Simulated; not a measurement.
# ZrO2 (C2/m): settings compared, part 2 of 2

**3. Band structure, r2SCAN+U**

The input, input.yaml:

```yaml
crystal:
  lattice:
    - [6.6350096902, -1.9927788869, 0.0]
    - [6.6350096902, 1.9927788869, 0.0]
    - [-2.0763673399, 0.0, 6.7443524632]
  atoms:
    - { symbol: Zr, position: [0.89897747, 0.89897747, 0.78825002] }
    - { symbol: Zr, position: [0.80723488, 0.80723488, 0.21204798] }
    - { symbol: Zr, position: [0.19276512, 0.19276512, 0.78795202] }
    - { symbol: Zr, position: [0.10102253, 0.10102253, 0.21174998] }
    - { symbol: O, position: [0.94100373, 0.94100373, 0.12188958] }
    - { symbol: O, position: [0.35592178, 0.35592178, 0.79074856] }
    - { symbol: O, position: [0.8701711, 0.8701711, 0.49545385] }
    - { symbol: O, position: [0.73976128, 0.73976128, 0.85403221] }
    - { symbol: O, position: [0.26023872, 0.26023872, 0.14596779] }
    - { symbol: O, position: [0.1298289, 0.1298289, 0.50454615] }
    - { symbol: O, position: [0.64407822, 0.64407822, 0.20925144] }
    - { symbol: O, position: [0.05899627, 0.05899627, 0.87811042] }
hamiltonian:
  xc: r2scan
  pseudopotentials: { kind: paw }
  hubbard: { sites: [{ species: Zr, l: d, u_eff: 6.2 }] }
kpoints:
  mp_grid: { grid: [7, 7, 4] }
  band_path:
    path:
      - [[0.0, 0.0, 0.0], [-0.5, -0.5, -1.0], [0.9695434639, 0.9695434639, -2.1163511304], [-0.5, -0.5, -0.5], [-0.7116504144, -0.2883495856, -0.5]]
      - [[-0.2883495856, 0.2883495856, 0.5], [0.0, 0.0, 0.5], [-1.9695434639, -1.9695434639, 1.1163511304]]
      - [[-0.5, -0.5, -1.0], [-0.6106850795, -0.3893149205, -1.0]]
      - [[-0.3893149205, 0.3893149205, 0.0], [0.0, 0.0, 0.0], [-0.5, 0.0, -0.5]]
      - [[-0.5, 0.0, 0.0], [0.0, 0.0, 0.0]]
    npoints: 10
scf:
  occupations: { method: fermi_dirac, width: 0.05 }
  n_extra_bands: 30
output:
  forces: true
  stress: true
  eigenvalues: true
  fatbands: false
  write_density: true
  write_potential: true
  elf: true
  volumetric_format: npy
```

Potentials or basis: built-in PAW.

On the command line:

```
dft run input.yaml --threads 4 --pin off --max-ram 11264MiB --backend cpu --events-out ev --progress --plain --runs-dir out
```

Log:

```text
Warning: RAYON_NUM_THREADS=4 ignored (pool sized by the plan → 4); use --threads N
Zr: projections on atomic orbitals take those of the free atom [Ar 3d10] 4s2 4p6 4d2 5s2, of charge +0.00 (hamiltonian.pseudopotentials.projection_atoms); the dataset's partial waves leave at most 4.4e-6 of an orbital's norm unspanned inside its sphere
[... 89 lines left out ...]
  k-point 1: bands = ["-43.0546", "-43.0239", "-42.9872", "-42.9785", "-20.7941", "-20.7584", "-20.7077", "-20.5234", "-20.4189", "-20.3653", "-20.3372", "-20.2808", "-20.2527", "-20.2424", "-20.2422", "-20.1995", "-11.2623", "-10.8374", "-10.4146", "-10.3123", "-9.8049", "-9.7655", "-9.1115", "-9.0437", "2.8341", "2.9523", "3.1514", "3.3235", "3.8780", "3.9943", "4.0002", "4.0774", "4.4274", "4.5952", "5.1619", "5.1642", "5.2190", "5.2312", "5.3013", "5.5718", "5.6695", "5.7171", "5.8766", "5.9539", "6.1087", "6.2547", "6.3042", "6.3371", "12.6194", "12.8037", "13.0282", "13.2165", "13.4993", "13.6386", "13.9338", "14.0034", "14.3303", "14.7571", "14.9459", "15.1849", "15.2398", "15.2766", "15.3893", "15.4959", "16.0322", "16.2507", "16.5605", "16.6435", "16.8753", "17.5965", "17.6641", "17.9492", "18.6738", "19.3872", "20.2608", "21.0897", "21.5544", "21.5993"]
  k-point 2: bands = ["-43.0506", "-43.0303", "-42.9870", "-42.9800", "-20.8039", "-20.7570", "-20.6212", "-20.5151", "-20.4368", "-20.4167", "-20.3680", "-20.2660", "-20.2537", "-20.2496", "-20.2448", "-20.1965", "-11.2109", "-10.8472", "-10.4270", "-10.3160", "-9.7975", "-9.7658", "-9.1600", "-9.0331", "2.7680", "2.8804", "3.1537", "3.3236", "3.9815", "3.9947", "4.0362", "4.0413", "4.5427", "4.7843", "5.0202", "5.1107", "5.1652", "5.1682", "5.2193", "5.6751", "5.7752", "5.7781", "5.8770", "5.9233", "6.1144", "6.1934", "6.2469", "6.3187", "12.7705", "13.1070", "13.2834", "13.2850", "13.3660", "13.5549", "13.7470", "14.0091", "14.1923", "14.2127", "14.9090", "15.2101", "15.3607", "15.4171", "15.5289", "15.6413", "15.9460", "15.9515", "16.4365", "16.5358", "16.6860", "17.8126", "17.8871", "17.9729", "19.5610", "19.6509", "19.9236", "20.6151", "20.8223", "21.3465"]
  k-point 59: bands = ["-43.0423", "-43.0286", "-42.9985", "-42.9797", "-20.6989", "-20.6592", "-20.5948", "-20.5038", "-20.4959", "-20.4760", "-20.4702", "-20.3799", "-20.2848", "-20.2769", "-20.2475", "-20.2430", "-10.9311", "-10.6866", "-10.1493", "-10.1138", "-10.0716", "-9.8405", "-9.1089", "-9.0911", "2.9244", "2.9621", "3.1226", "3.2299", "3.4476", "3.4480", "3.7229", "4.5033", "4.5190", "4.8975", "4.9724", "5.0240", "5.1778", "5.2751", "5.3524", "5.4414", "5.6353", "5.7386", "5.7654", "5.9540", "6.0812", "6.1399", "6.3712", "6.5675", "12.9251", "13.3565", "13.4389", "13.4910", "13.5125", "13.7160", "14.0517", "14.1185", "14.1655", "14.2702", "14.4635", "14.5402", "14.6666", "15.0327", "15.2137", "15.3682", "15.8804", "16.5396", "16.7413", "16.8995", "16.9691", "17.3715", "17.6162", "18.2035", "18.9827", "19.5044", "20.3846", "20.4789", "21.2512", "21.5555"]
Occupation matrices written to <dir>
```

bands.tsv:

```text
[... 132 lines left out ...]
```

rho_z.tsv:

```text
# z_ang	rho[e/angstrom^3]
# format = dft-planar-average/11
# lattice	6.635009690	-1.992778887	0.000000000
# lattice	6.635009690	1.992778887	0.000000000
# lattice	-2.076367340	0.000000000	6.744352463
# sites	12
# site	40	10.292751852	0.000000000	5.316235964
# site	40	10.271733002	0.000000000	1.430126316
# site	40	0.921919039	0.000000000	5.314226147
# site	40	0.900900188	0.000000000	1.428116499
# site	8	12.234050191	0.000000000	0.822066289
# site	8	3.081204434	0.000000000	5.333086998
# site	8	10.518443169	0.000000000	3.341515394
# site	8	8.043361934	0.000000000	5.759894239
# site	8	3.150290106	0.000000000	0.984458224
# site	8	0.675208872	0.000000000	3.402837070
# site	8	8.112447606	0.000000000	1.411265465
# site	8	-1.040398151	0.000000000	5.922286174
0.000000	1.571467e-1
0.130680	1.705199e-1
0.261361	2.136814e-1
0.392041	2.940744e-1
0.522722	4.173086e-1
0.653402	5.788113e-1
[... 46 lines left out ...]
6.795380	2.136814e-1
6.926060	1.705199e-1
```

Wall time 47 s (4 threads of Arm Neoverse V2, shared host); peak memory 2.8 GiB.

What came out:

```
Free energy             : -21332.3541 eV
Pressure                : 6.1 GPa
Largest force           : 0.280 eV/Å
Band gap on the k mesh  : 5.64 eV, indirect (least direct gap 5.86 eV)
Band gap along the path : 5.63 eV, indirect (least direct gap 5.86 eV)
```

Forces in eV/Å, atoms in the order of the input:
```
Zr   0.033  0.000  0.056
Zr   0.048  0.000 -0.011
Zr  -0.048  0.000  0.011
Zr  -0.033  0.000 -0.056
O   -0.023  0.000 -0.279
O   -0.070  0.000  0.033
O    0.058  0.000  0.067
O    0.086  0.000  0.165
O   -0.086  0.000 -0.165
O   -0.058  0.000 -0.067
O    0.070  0.000 -0.033
O    0.023  0.000  0.279
```

Levels at the corners of the path, in eV from the valence-band top:
```tsv
point	band 44	band 45	band 46	band 47	band 48	band 49	band 50	band 51	band 52	band 53
Γ	-0.70	-0.51	-0.41	-0.32	-0.23	5.63	6.19	6.27	6.39	6.77
Y	-0.59	-0.56	-0.52	-0.47	-0.15	6.36	6.48	6.60	6.86	6.93
F	-0.69	-0.53	-0.41	-0.32	-0.27	5.73	6.21	6.24	6.48	6.84
L	-0.87	-0.49	-0.35	-0.34	-0.22	6.24	6.76	6.78	6.78	6.89
I	-0.84	-0.55	-0.49	-0.16	-0.01	6.42	6.63	6.66	6.83	6.96
I1	-0.84	-0.55	-0.49	-0.16	-0.01	6.42	6.63	6.66	6.83	6.96
Z	-0.73	-0.54	-0.46	-0.41	-0.34	6.11	6.45	6.63	6.63	6.71
F1	-0.69	-0.53	-0.41	-0.32	-0.27	5.73	6.21	6.24	6.48	6.84
Y	-0.59	-0.56	-0.52	-0.47	-0.15	6.36	6.48	6.60	6.86	6.93
X1	-0.70	-0.56	-0.54	-0.26	-0.10	6.52	6.64	6.67	6.97	7.09
X	-0.70	-0.56	-0.54	-0.26	-0.10	6.52	6.64	6.67	6.97	7.09
Γ	-0.70	-0.51	-0.41	-0.32	-0.23	5.63	6.19	6.27	6.39	6.77
N	-0.78	-0.53	-0.48	-0.10	-0.05	6.44	6.59	6.65	6.87	6.99
M	-0.71	-0.63	-0.51	-0.12	-0.08	6.37	6.47	6.76	6.88	7.05
Γ	-0.70	-0.51	-0.41	-0.32	-0.23	5.63	6.19	6.27	6.39	6.77
```

Eigenvalues of the final occupation matrices:
| site | spin | trace | eigenvalues |
| --- | --- | --- | --- |
| site 1 | 1 | 0.92 | 0.13 0.14 0.14 0.24 0.26 |
| site 2 | 1 | 0.93 | 0.12 0.15 0.16 0.24 0.26 |
| site 3 | 1 | 0.93 | 0.12 0.15 0.16 0.24 0.26 |
| site 4 | 1 | 0.92 | 0.13 0.14 0.14 0.24 0.26 |

Caveat: the PAW data sets come from PBE, with cores solved anew for the run's functional, which leaves a small shift of forces and pressure.
